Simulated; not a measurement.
**ScCd: what changed settings do**

All trials start from this input:

```yaml
crystal:
  lattice:
    - [3.52625559, 0.0, 0.0]
    - [0.0, 3.52625559, 0.0]
    - [0.0, 0.0, 3.52625559]
  atoms:
    - { symbol: Sc, position: [0.5, 0.5, 0.5] }
    - { symbol: Cd, position: [0.0, 0.0, 0.0] }
basis:
  ecutwfc: 420
kpoints:
  mp_grid: { grid: [4, 4, 4] }
hamiltonian:
  xc: pbe
scf:
  occupations: { method: gaussian, width: 0.1 }
output:
  forces: true
  stress: true
  eigenvalues: true
```

Command:

```bash
dft run input.yaml --threads 1 --pin off --max-ram 1331MiB --backend cpu --events-out ev --progress --plain --runs-dir out
```

The run converges in 6 SCF iterations on 10 irreducible k-points: pressure 1.10 GPa, no gap.

These settings were drawn at random to show what each does; none of the numbers is a converged property of the crystal. Each trial's input is given as a difference from the reference's; energies are extrapolated to zero smearing where there is one, and pressure is positive in compression.

Trial 1 (origin moved):

```diff
 crystal:
   atoms:
-    - { symbol: Sc, position: [0.5, 0.5, 0.5] }
-    - { symbol: Cd, position: [0.0, 0.0, 0.0] }
+    - { symbol: Sc, position: [1.071, 0.99, 1.287] }
+    - { symbol: Cd, position: [0.571, 0.49, 0.787] }
 hamiltonian:
-  xc: pbe
+  xc: pbesol
 scf:
-  occupations: { method: gaussian, width: 0.1 }
+  occupations: { method: cold }
+  eigensolver: { real_solve: false }
+  max_iter: 30
+  convergence: { dr2_threshold: "1e-10 eV" }
```

The run converges in 8 SCF iterations on 10 irreducible k-points: pressure -2.33 GPa, no gap.

Trial 2:

```diff
 basis:
+  xc_grid: 4
 kpoints:
-  mp_grid: { grid: [4, 4, 4] }
+  mp_grid: { kspacing: 0.32 }
 hamiltonian:
-  xc: pbe
+  xc: lda
 scf:
-  occupations: { method: gaussian, width: 0.1 }
+  occupations: { method: fixed }
+  max_iter: 67
```

The program refuses the input:

```text
Error: inconsistent input (scf.occupations.method, magnetization): a σ = 0 step fill (method: fixed, or a smearing width below the step floor) cannot realise an odd electron count (31) without a locked total moment — the per-k integer fill puts the same N_el/2 bands in each spin channel …
```

Next try, with these keys changed back:

```diff
 scf:
-  occupations: { method: fixed }
+  occupations: { method: gaussian, width: 0.1 }
```

The run converges in 6 SCF iterations on 20 irreducible k-points: pressure -5.46 GPa, no gap.

Trial 3:

```diff
 basis:
-  ecutwfc: 420
+  ecutwfc: "17 Ha"
+  precision: f64
 scf:
-  occupations: { method: gaussian, width: 0.1 }
+  occupations: { method: methfessel_paxton, width: 0.15 }
```

The run converges in 6 SCF iterations on 10 irreducible k-points: energy 0.89 meV per atom below the reference, pressure 1.10 GPa, no gap.

Trial 4 (volume scaled):

```diff
 crystal:
   lattice:
-    - [3.52625559, 0.0, 0.0]
-    - [0.0, 3.52625559, 0.0]
-    - [0.0, 0.0, 3.52625559]
+    - [3.6066863831, 0.0, 0.0]
+    - [0.0, 3.6066863831, 0.0]
+    - [0.0, 0.0, 3.6066863831]
 basis:
-  ecutwfc: 420
+  ecutwfc: "12 Ha"
```

The run converges in 6 SCF iterations on 10 irreducible k-points: energy 24.6 meV per atom above the reference, pressure -3.00 GPa, no gap. It warns that the cutoff lies under the recommended one, 420 eV for these potentials.

Trial 5 (strained):

```diff
 crystal:
   lattice:
-    - [3.52625559, 0.0, 0.0]
-    - [0.0, 3.52625559, 0.0]
-    - [0.0, 0.0, 3.52625559]
+    - [3.4244281828, 0.0449209944, -0.000534661]
+    - [0.0449209944, 3.5217364069, -0.0565808579]
+    - [-0.000534661, -0.0565808579, 3.5922259312]
```

The run converges in 6 SCF iterations on 36 irreducible k-points: energy 3.76 meV per atom above the reference, pressure 1.97 GPa, no gap.

Trial 6:

```diff
 crystal:
+  symmetry: { detect: true }
 hamiltonian:
-  xc: pbe
+  xc: lda
+  dispersion: d4
```

The run converges in 6 SCF iterations on 10 irreducible k-points: pressure -7.70 GPa, no gap. It warns that the dispersion damping is borrowed from another functional.

Wall time of the runs with 2 atoms in the input, where recorded: LDA+D4 single point, 1.6 s; PBE single point (4 runs), 1.4 to 3.5 s each; LDA single point, 2.5 s; PBEsol single point, 2.6 s. They ran on one thread (processor not recorded). The times give a sense of scale, and aren't a controlled comparison. The program was a development build.
